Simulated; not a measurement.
**ZrOs: how much relativity matters**

What happens to ZrOs at a fixed cell under these changes: no relativity; spin-orbit coupling on; inner shells corrected to Dirac's equation?

Method: DFT, at the level named in each step.

### 1 The system as given

Symmetry: Pm-3m, No. 221, cubic system. Conventional cell: a = 3.263 Å, b = 3.263 Å, c = 3.263 Å, α = 90.00°, β = 90.00°, γ = 90.00°. Zr (site symmetry m-3m) has 8 Os at 2.83 Å as nearest neighbours. Os (site symmetry m-3m) has 8 Zr at 2.83 Å as nearest neighbours.

Coordinates:

```cif
data_structure
_symmetry_space_group_name_H-M 'Pm-3m'
_symmetry_Int_Tables_number 221
_cell_length_a 3.2630
_cell_length_b 3.2630
_cell_length_c 3.2630
_cell_angle_alpha 90.000
_cell_angle_beta 90.000
_cell_angle_gamma 90.000
_cell_volume 34.74
loop_
_atom_site_label
_atom_site_type_symbol
_atom_site_symmetry_multiplicity
_atom_site_Wyckoff_symbol
_atom_site_fract_x
_atom_site_fract_y
_atom_site_fract_z
_atom_site_occupancy
Zr1 Zr 1 b 0.50000 0.50000 0.50000 1
Os1 Os 1 a 0.00000 0.00000 0.00000 1
```

The file gives the conventional cell by its symmetry; the runs use the cell typed in the input.

The geometry is a database entry used as it stands. It may stem from high pressure or temperature, or be incomplete, so it serves as a test cell.

Atoms are numbered in the order of the input: Zr1, Os2.

### 2 No relativity, LAPW

Contents of input.yaml:

```yaml
crystal:
  lattice:
    - [3.263, 0.0, 0.0]
    - [0.0, 3.263, 0.0]
    - [0.0, 0.0, 3.263]
  atoms:
    - { symbol: Zr, position: [0.5, 0.5, 0.5] }
    - { symbol: Os, position: [0.0, 0.0, 0.0] }
kpoints:
  mp_grid: { grid: [13, 13, 13] }
  band_path:
    path:
      - [0.0, 0.0, 0.0]
      - [0.0, 0.5, 0.0]
      - [0.5, 0.5, 0.0]
      - [0.0, 0.0, 0.0]
      - [0.5, 0.5, 0.5]
      - [0.0, 0.5, 0.0]
      - [0.5, 0.5, 0.5]
      - [0.5, 0.5, 0.0]
    npoints: 5
scf:
  occupations: { method: fermi_dirac, width: 0.03 }
hamiltonian:
  xc: pbe
  pseudopotentials:
    kind: all_electron
    lapw: { basis_error: 0.00025 }
    relativity: none
output:
  forces: true
  stress: true
  eigenvalues: true
```

### 3 Spin-orbit coupling on, LAPW

Changes to input.yaml since step 2:

```diff
@@ -25,6 +25,3 @@
   xc: pbe
-  pseudopotentials:
-    kind: all_electron
-    lapw: { basis_error: 0.00025 }
-    relativity: none
+  pseudopotentials: { kind: all_electron, lapw: { basis_error: 0.00025 } }
 output:
@@ -33 +30,4 @@
   eigenvalues: true
+magnetization:
+  noncollinear: true
+  spin_orbit: true
```

### 4 Spin-orbit coupling on, PAW

Changes to input.yaml since step 3:

```diff
@@ -25,3 +25,3 @@
   xc: pbe
-  pseudopotentials: { kind: all_electron, lapw: { basis_error: 0.00025 } }
+  pseudopotentials: { kind: paw_fr }
 output:
@@ -30,2 +30,3 @@
   eigenvalues: true
+  efg: { contact_densities: true }
 magnetization:
```

### 5 Inner shells corrected to Dirac's equation, LAPW

Contents of input.yaml:

```yaml
crystal:
  lattice:
    - [3.263, 0.0, 0.0]
    - [0.0, 3.263, 0.0]
    - [0.0, 0.0, 3.263]
  atoms:
    - { symbol: Zr, position: [0.5, 0.5, 0.5] }
    - { symbol: Os, position: [0.0, 0.0, 0.0] }
kpoints:
  mp_grid: { grid: [13, 13, 13] }
scf:
  occupations: { method: fermi_dirac, width: 0.03 }
hamiltonian:
  xc: pbe
  pseudopotentials:
    kind: all_electron
    lapw: { basis_error: 0.00025 }
    dirac_shells: { Os: ["4p", "4d"], Zr: ["3p", "3d"] }
output:
  forces: true
  stress: true
  eigenvalues: true
```

(Steps that only read results are left out.)

What does the calculation give? Wanted: pressure, no relativity, LAPW; pressure, spin-orbit coupling on, LAPW; pressure, inner shells corrected to Dirac's equation, LAPW.

**Answer**, as computed:

| quantity | value |
| --- | --- |
| pressure, no relativity, LAPW | 13.26 GPa |
| pressure, spin-orbit coupling on, LAPW | 4.12 GPa |
| pressure, inner shells corrected to Dirac's equation, LAPW | 3.91 GPa |

**Reading.** Going from no relativity to the scalar-relativistic run with inner shells corrected to Dirac's equation moves the pressure by -9.35 GPa; the heaviest element has Z = 76. From that run, spin-orbit coupling moves the pressure by +0.22 GPa. With spin-orbit coupling, PAW lies less than 0.01 GPa from LAPW in pressure.

Time and hardware: 4 timed runs behind this (inputs of 2 atoms) took 30 s to 9.3 min of wall time each, on one thread (processor not recorded). The program was a development build.
